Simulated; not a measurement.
## A run on PdAu₃ that went wrong

Intended: PdAu₃, PBE, plane waves and PAW. The input:

```yaml
crystal:
  lattice:
    - [4.07108259, 0.0, 0.0]
    - [0.0, 4.07108259, 0.0]
    - [0.0, 0.0, 4.07108259]
  atoms:
    - { symbol: Pd, position: [0.0, 0.0, 0.0] }
    - { symbol: Au, position: [0.0, 0.5, 0.5] }
    - { symbol: Au, position: [0.5, 0.0, 0.5] }
    - { symbol: Au, position: [0.5, 0.5, 0.0] }
basis:
  ecutwfc: 420
kpoints:
  mp_grid: { grid: [10, 10, 10] }
hamiltonian:
  xc: pbe
scf:
  occupations: { method: fixed }
output:
  forces: true
  stress: true
  eigenvalues: true
```

Output, shortened:

```text
Error: inconsistent input (scf.occupations.method, magnetization): a σ = 0 step fill (method: fixed, or a smearing width below the step floor) cannot realise an odd electron count (75) without a locked total moment — the per-k integer fill puts the same N_el/2 bands in each spin channel …
```

Task: What is the cause?
A. Fixed occupations on a metal
B. Lattice vectors converted from bohr twice
C. Starting moments without spin polarisation
D. Too few SCF iterations allowed
E. A smearing wider than the gap allows

Result: A. Without a lock, fixed occupations put as many bands into one spin channel as into the other, which a net moment or an odd electron count rules out, and in a metal no fixed count holds at every k-point. The cure is a smearing.

Mended input, as a difference:

```diff
 scf:
-  occupations: { method: fixed }
+  occupations: { method: gaussian, width: 0.1 }
```

Result of the mended run: no gap, a pressure of 3.40 GPa.